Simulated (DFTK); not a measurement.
**PbO (Litharge) in DFTK: convergence with smearing width**

The system is PbO (Litharge).

```
Pb O
1.0
     4.29810    0.00000    0.00000
     0.00000    4.29810    0.00000
     0.00000    0.00000    5.39686
Pb O
2 2
Cartesian
  2.1490 0.0000 4.1016
  0.0000 2.1490 1.2952
  2.1490 2.1490 0.0000
  0.0000 0.0000 0.0000
```

The cell isn't the ideal one: cell stretched.

| Item | Value |
| --- | --- |
| Program | DFTK 0.8.2 |
| Task | convergence study |
| Functional | PBE |
| Potentials or basis | in-house norm-conserving set (PBE, scalar relativistic) |
| Cutoff | 1252 eV |
| k mesh | 3 × 3 × 3 |
| Occupations | fermi-dirac, width 0.5 eV |
| Spin | no spin polarisation |

These are the settings of the first run; the series varies smearing width, with any setting tied to it.

Hardware: 1 thread of Intel(R) Xeon(R) Platinum 8375C CPU @ 2.90GHz (Ice Lake) (shared host).

```
smearing width  energy less the tightest run, at zero smearing (meV/atom)  pressure (GPa)  largest force (eV/Å)  gap on the mesh (eV)  SCF cycles
        0.5 eV                                                      47.24           -8.07                 1.854                 1.981          13
        0.3 eV                                                       7.78           -8.91                 2.066                 1.924          12
        0.2 eV                                                       0.94           -9.04                 2.094                 1.913          14
        0.1 eV                                                       0.00           -9.06                 2.096                 1.911          13
       0.05 eV                                                       0.00           -9.06                 2.096                 1.911          13
      0.025 eV                                                       0.00           -9.06                 2.096                 1.911          14
       0.01 eV                                                       0.00           -9.06                 2.096                 1.911          18
```

Against the tightest run, the energy stays within 1 meV/atom from 0.2 eV on; the pressure stays within 0.1 GPa from 0.2 eV on; the largest force stays within 0.005 eV/Å from 0.2 eV on; the gap on the mesh stays within 0.01 eV from 0.2 eV on. The tightest run that finished is the yardstick and may itself not be fully converged.

Caveat, for the tightest run too: the k mesh is coarse (spacing up to 0.49 Å⁻¹), so the values aren't converged; spin-orbit coupling is left out, which as a rule narrows the gap of such compounds by several tenths of an eV; an odd mesh through Γ misses points on the zone boundary, where band edges often lie.

Cost: 7 timed runs behind this took 69 to 99 s of wall time each (median 79 s), on one thread of Intel Xeon Platinum 8375C (Ice Lake). Launch command: `julia --threads=1 run.jl`. The machines were shared, so the times are rough.
